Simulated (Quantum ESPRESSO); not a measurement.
# CrAgS2 under changes of volume

One of the cells (18.080 Å³/atom); the others are scaled copies at fixed shape and fractional positions:

```
Ag Cr S
1.0
     1.74870    1.00961    6.82700
    -1.74870    1.00961    6.82700
     0.00000   -2.01922    6.82700
Ag Cr S
1 1 2
Direct
  0.84400 0.84400 0.84400
  0.00000 0.00000 0.00000
  0.26590 0.26590 0.26590
  0.72870 0.72870 0.72870
```

| Quantity | Value |
| --- | --- |
| Program | Quantum ESPRESSO 7.5 |
| Functional | LDA |
| Potentials or basis | GBRV 1.5 LDA |
| Cutoff | 762 eV |
| Density cutoff | 6095 eV |
| k mesh | 5 × 5 × 5 |
| Occupations | fermi-dirac, width 0.05 eV |
| Spin | collinear spin, ferromagnetic start |
| Starting moments | [0.0, 3.0, 0.0, 0.0] μB |

```tsv
volume (Å³/atom)	energy over the lowest point (meV/atom)	pressure (GPa)	moment (μB per cell)	gap on the mesh (eV)
16.995	0.00	-1.5	2.97	0.16
17.357	5.02	-3.5	2.99	0.25
17.718	?	?	?	?
18.080	28.08	-7.0	3.00	0.41
18.441	45.15	-8.5	3.00	0.49
18.803	65.39	-9.8	3.00	0.56
19.164	88.38	-10.9	3.00	0.63
```

**Question.** What does the run at 17.718 Å³/atom give?

**Answer.** Energy over the lowest point 14.55 meV/atom; pressure -5.3 GPa; moment 2.99 μB per cell; gap on the mesh 0.34 eV.

Worked out: A Birch-Murnaghan fit of order 3 (a polynomial in V^(-2/3)) to the other rows has its minimum at 16.82 Å³/atom, just outside them, with B0 = V·E''(V) = 111 GPa and B' = 4.6 at fixed shape and positions, which overstates the stiffness. It gives 14.53 meV/atom at 17.718 Å³/atom, against the run's 14.55, and -dE/dV = -5.1 GPa, against -5.3. A straight line through the other rows of the gap, of slope 3.91 eV per unit of ln V, gives 0.33 eV, against the run's 0.34. A parabola through the other rows of the moment, of slope 0.0202 μB per Å³/atom there, gives 2.99 μB, against the run's 2.99.

Energies are extrapolated to zero smearing.

Caveats: some runs use coarse meshes; an odd mesh through Γ misses points on the zone boundary, where band edges often lie; a cell with one magnetic atom can't hold antiferromagnetic order, which such compounds often take. Spin-orbit coupling on Ag is left out.

Time and hardware: 7 timed runs behind this (LDA single point; inputs of 4 atoms) needed 4.3 to 6.9 min of wall time each (median 6.4 min), on 2 MPI ranks of Intel Xeon Platinum 8259CL (Skylake/Cascade Lake). Launch command: `OMP_NUM_THREADS=1 mpirun -n 2 pw.x -nk 2 -in pw.in > pw.out`. The hosts were shared, so the times are rough.
